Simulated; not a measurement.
# Debugging a calculation of HgTe

The input below was meant for crystalline HgTe, with PBEsol, plane waves and PAW.

```yaml
crystal:
  lattice:
    - [4.6554375016, 0.0, 0.0]
    - [-2.3277187508, 4.0317271421, 0.0]
    - [0.0, 0.0, 10.42318864]
  atoms:
    - { symbol: Hg, position: [0.31614153, 0.31614153, 0.0] }
    - { symbol: Hg, position: [0.0, 0.68385847, 0.6666666667] }
    - { symbol: Hg, position: [0.68385847, 0.0, 0.3333333333] }
    - { symbol: Te, position: [0.48557095, 0.48557095, 0.5] }
    - { symbol: Te, position: [0.0, 0.51442905, 0.1666666667] }
    - { symbol: Te, position: [0.51442905, 0.0, 0.8333333333] }
total_charge: 1
basis:
  ecutwfc: 420
kpoints:
  mp_grid: { grid: [6, 6, 4] }
hamiltonian:
  xc: pbesol
scf:
  occupations: { method: fixed }
output:
  forces: true
  stress: true
  eigenvalues: true
```

Command:

```bash
dft run input.yaml --threads 1 --pin off --max-ram 2560MiB --backend cpu --events-out ev --progress --plain --runs-dir out
```

From the log:

```text
Error: inconsistent input (scf.occupations.method, magnetization): a σ = 0 step fill (method: fixed, or a smearing width below the step floor) cannot realise an odd electron count (107) without a locked total moment — the per-k integer fill puts the same N_el/2 bands in each spin channel …
```

Problem. Name the fault and the cure.

Solution. The fault is a charge on a gapped cell under fixed occupations. An odd number of electrons can't fill whole bands in two equal spin channels. The cure is a smearing, or a spin lock.

Mended input, as a difference:

```diff
 scf:
-  occupations: { method: fixed }
+  occupations: { method: gaussian, width: 0.05 }
```

With the mended input the run converges and gives a pressure of -2.83 GPa, a largest force of 0.042 eV/Å, no gap.

The mended run took 28 s on 1 thread of Intel(R) Xeon(R) Platinum 8259CL CPU @ 2.50GHz (Skylake/Cascade Lake), with other jobs on the host, peak memory 0.58 GiB.